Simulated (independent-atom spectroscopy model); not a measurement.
## Microprobe k-ratios of Tl₉SbTe₆

Material: Tl₉SbTe₆, density 8.384 g/cm³ (from a DFT-relaxed cell). k-ratios are calculated against notional pure-element standards by Monte Carlo with 8000 tracks; absorption is included, secondary fluorescence is not, and H to Be give no line.

Input settings:

```yaml
task: "epma"
elements: ["Tl", "Sb", "Te"]
counts: [9, 1, 6]
density: 8.384   # g/cm^3
beam_energy: 15.0   # keV
take_off_angle: 52.5   # deg
```

Beam 15 keV at normal incidence, take-off angle 52.5°.

| line | mass share (%) | k-ratio | k / mass fraction | escaping fraction | mean depth (nm) |
| --- | --- | --- | --- | --- | --- |
| Tl Mα | 67.5 | 0.640 | 0.95 | 0.79 | 220 |
| Sb Lα | 4.5 | 0.0420 | 0.94 | 0.80 | 200 |
| Te Lα | 28.1 | 0.258 | 0.92 | 0.81 | 200 |

Run: 2.2 s of CPU time on 1 thread of Intel(R) Xeon(R) Processor @ 2.60GHz (shared host), peak memory 0.87 GiB. The time includes the standards where they had not yet been cached.
